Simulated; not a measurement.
## Mechanical response of NiH (Fm-3m)

```
Ni H
1.0
     0.00000    1.81815    1.81815
     1.81815    0.00000    1.81815
     1.81815    1.81815    0.00000
Ni H
1 1
Direct
  0.00000 0.00000 0.00000
  0.50000 0.50000 0.50000
```

Unless marked otherwise, the numbers come from LDA, all-electron LAPW, scalar-relativistic. k mesh 22×22×22, strains of ±0.005, Fermi-Dirac smearing of 0.100 eV, basis error target 0.5 meV/atom. The cell was relaxed by PAW under this functional. The structure is one entry of a database and needn't be the stable phase.

The cell is cubic and carries a residual pressure of -0.10 GPa at this level. Each strain component that symmetry leaves independent is applied at ±0.005, the ions relax wherever a strain frees them, and the stress (tension positive, GPa) is read. Shears are engineering strains, γ = 2ε.

```csv
strain,size,σxx,σyy,σzz,σyz,σxz,σxy
xx,-0.005,-1.6246,-0.8718,-0.8718,0.0000,0.0000,0.0000
xx,+0.005,1.7611,1.0491,1.0491,0.0000,0.0000,0.0000
yz,-0.005,0.1055,0.0969,0.0969,-0.4290,0.0000,0.0000
yz,+0.005,0.1055,0.0969,0.0969,0.4290,0.0000,0.0000
```

A central difference gives one constant, for example C11 ≈ (1.7611 − (-1.6246))/(0.01) = 338.6 GPa; the program then imposes the crystal's symmetry on the whole matrix.

(1) What are the independent elastic constants?

(2) Do they meet the Born conditions?

(3) What moduli does a random aggregate of grains have?

(4) With the density of 8.247 g/cm³, how fast does sound travel, and what Debye temperature follows?

(5) How far do the constants move if PAW replaces LAPW in the same cell?

(6) How do the constants change if the ions are clamped to the homogeneous strain?

(7) What happens at 30 GPa (cell relaxed there)?

Answers

(1) C11 = 338.6, C12 = 192.1, C44 = 85.8 GPa.

(2) C11 − C12 = 146.5, C11 + 2C12 = 722.7 and C44 = 85.8 GPa must all be positive, so the crystal is elastically stable; that says nothing yet of its phonons.

(3) B = (C11 + 2C12)/3 = 240.9 GPa. G_V = (C11 − C12 + 3C44)/5 = 80.8 and G_R = 5(C11 − C12)C44/(4C44 + 3(C11 − C12)) = 80.3, so G_H = 80.5 GPa. Then E = 9BG/(3B + G) = 217.4 GPa, ν = (3B − 2G)/(6B + 2G) = 0.350 and B/G = 2.99, on the ductile side of Pugh's 1.75 (a rule of thumb).

(4) 

```csv
direction,slow (m/s),middle (m/s),fast (m/s)
[100],3226,3226,6407
[110],2980,3226,6525
[111],3064,3064,6564
```

The mean of v⁻³ over directions and branches gives v_m = 3512 m/s and θ_D = (ħ/k_B) v_m (6π²n)^(1/3) = 575 K, n being atoms per volume. Young's modulus spans 200 to 230 GPa over directions, and the universal anisotropy index is 0.03.

(5) 

| constant | LAPW (GPa) | PAW (GPa) | difference |
| --- | --- | --- | --- |
| C11 | 338.6 | 338.9 | 0.3 |
| C12 | 192.1 | 192.3 | 0.2 |
| C44 | 85.8 | 85.9 | 0.1 |

(6) None moves by more than 0.3 GPa: by symmetry a homogeneous strain puts no force on these sites.

(7) The volume falls to 0.9053 of its value, and C11 = 524.0, C12 = 290.6, C44 = 117.2 GPa (slopes of the stress), in this structure whether or not another phase takes over.

Caveats: no spin polarisation, a magnetic state may lie lower; responses of metals move with mesh and smearing; the frozen-core PAW files of the compared runs were fitted under PBE, their cores solved anew for this functional.

Timing: 4 timed runs behind this (LDA elastic-constant; inputs of 2 atoms) needed 63 s to 7.4 min of wall time each, on one thread of Arm Neoverse V1. Launch command: `dft run input.yaml --threads 1 --pin off --max-ram 2560MiB --backend cpu --events-out ev --progress --plain --runs-dir out`. The hosts were shared, and the program was a development build.
